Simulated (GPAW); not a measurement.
Set up this calculation in GPAW 26.7.0, as an ASE script.

```
Task                : single point
Functional          : r2SCAN
Dispersion          : D3(BJ)
Potentials or basis : GPAW PAW data sets (gpaw-data 1.2.1)
Cutoff              : 800 eV
Basis               : pw
k mesh              : 10 × 10 × 10
Occupations         : fermi-dirac, width 0.1 eV
Spin                : collinear spin, zero start
Starting moments    : [0.0, 0.0] μB
Hubbard terms       : Co d U = 5.2 eV
Maxiter             : 150
```

The structure of BeCo lies in POSCAR:

```
BeCo
1.0
    2.6060000000      0.0000000000      0.0000000000
    0.0000000000      2.6060000000      0.0000000000
    0.0000000000      0.0000000000      2.6060000000
Co Be
1 1
Direct
    0.5000000000      0.5000000000      0.5000000000
    0.0000000000      0.0000000000      0.0000000000
```

The input as run:

run.py

```python
from ase.calculators.mixing import SumCalculator
from ase.dft.bandgap import bandgap
from ase.io import read, write
from ase.units import Bohr, GPa
from dftd3.ase import DFTD3
from gpaw import GPAW, PW
from gpaw.elf import elf_from_dft_calculation

atoms = read('POSCAR')
atoms.set_initial_magnetic_moments([0.0, 0.0])

calc = GPAW(mode=PW(800),
            xc='MGGA_X_R2SCAN+MGGA_C_R2SCAN',
            kpts={'size': (10, 10, 10), 'gamma': True},
            occupations={'name': 'fermi-dirac', 'width': 0.1},
            setups={'Co': ':d,5.2'},
            spinpol=True,
            nbands=15,
            convergence={'density': 1e-05, 'energy': 1e-05},
            maxiter=150,
            txt='gpaw.txt')
atoms.calc = SumCalculator([calc, DFTD3(method='r2scan', damping='d3bj')])
energy = atoms.get_potential_energy()
forces = atoms.get_forces()
stress = atoms.get_stress()
calc.write('gs.gpw')
write('result.traj', atoms)
print(f'Energy: {energy:.6f} eV')
print('Forces (eV/A):')
print(forces.round(4))
print('Stress (GPa):', (stress / GPa).round(3))
print('Moments:', calc.get_magnetic_moments().round(3))
print('Fermi level:', round(calc.get_fermi_level(), 4), 'eV')
print(f'Gap: {bandgap(calc)[0]:.4f} eV, direct: {bandgap(calc, direct=True)[0]:.4f} eV')

# fields on the real-space grid
write('density.cube', atoms, data=calc.get_pseudo_density() * Bohr**3)
write('potential.cube', atoms, data=calc.get_electrostatic_potential())
write('spin.cube', atoms, data=(calc.get_pseudo_density(spin=0) - calc.get_pseudo_density(spin=1)) * Bohr**3)
write('elf.cube', atoms, data=elf_from_dft_calculation(calc).data)
```

Potentials or basis: GPAW PAW data sets (gpaw-data 1.2.1), pw.

Run with:

```console
$ OMP_NUM_THREADS=1 python run.py
```

Results of the run:

| Property | Result |
| --- | --- |
| Pressure | -7.6 GPa |
| Band gap on the k mesh | none (metal or under the smearing width) |
| Net moment | 0.00 μB per cell |
| Dispersion energy per atom | -0.192 eV |

Caveat: the PAW data sets were made with another functional, which shifts forces and pressure a little; pairwise dispersion overbinds metals, which lowers pressure and volume; the U is typed as a test and isn't derived for this compound.

Wall time 120 s on 1 thread of Arm Neoverse V1, on a shared host, peak memory 0.25 GiB.
